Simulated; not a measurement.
HfO₂ under strain

Theory: DFT r2SCAN, scalar-relativistic, plane waves, PAW. (500 eV cutoff, 6×6×6 k-mesh, Gaussian smearing of 0.02 eV, no spin polarisation)

Reference structure (relaxed):

```xyz
6
Lattice="3.5768 0.0000 0.0000 0.0000 3.5768 0.0000 0.0000 0.0000 5.2027" Properties=species:S:1:pos:R:3 pbc="T T T"
Hf    1.7884    1.7884    2.6013
Hf    0.0000    0.0000    0.0000
O     0.0000    1.7884    3.6219
O     1.7884    0.0000    4.1821
O     1.7884    0.0000    1.5808
O     0.0000    1.7884    1.0206
```

Deformation: shear that moves c along a by the strain times its height over the a-b plane, the cell held and the atoms relaxed, all within the symmetry that the strain leaves. Energies are extrapolated to zero smearing. Gaps are generalised Kohn–Sham gaps over the whole zone.

Spin-orbit coupling is left out, which matters for the bands and energies of heavy elements.

```tsv
strain (%)	ΔE (meV/atom)	a (Å)	b (Å)	c (Å)	gap (eV)
+0.0	0.0	3.577	3.577	5.203	5.26
+1.5	0.1	3.577	3.577	5.203	5.27
+3.0	0.5	3.577	3.577	5.205	5.29
+4.5	1.2	3.577	3.577	5.208	5.32
+6.0	2.1	3.577	3.577	5.212	5.35
+9.0	4.3	3.577	3.577	5.224	5.38
```

(1) What stiffness (1/V) d²E/dε² at zero strain does a cubic fit over all points give?

Results:

(1) A cubic fit gives (1/V) d²E/dε² = 19 GPa at zero strain (the shear constant for this plane and direction).

This form isn't the usual stable structure of the compound.

Timing: 12 of the runs behind this (inputs of 6 atoms) took 4.4 to 63 s of wall time each (median 25 s), on one thread of AMD EPYC 9R45 (Zen 5). Among them: r2SCAN single point, 4.4 s; r2SCAN relaxation (5 runs), 42 to 63 s each. This isn't a like-for-like benchmark. The hosts were shared with other jobs. The program was a development build.
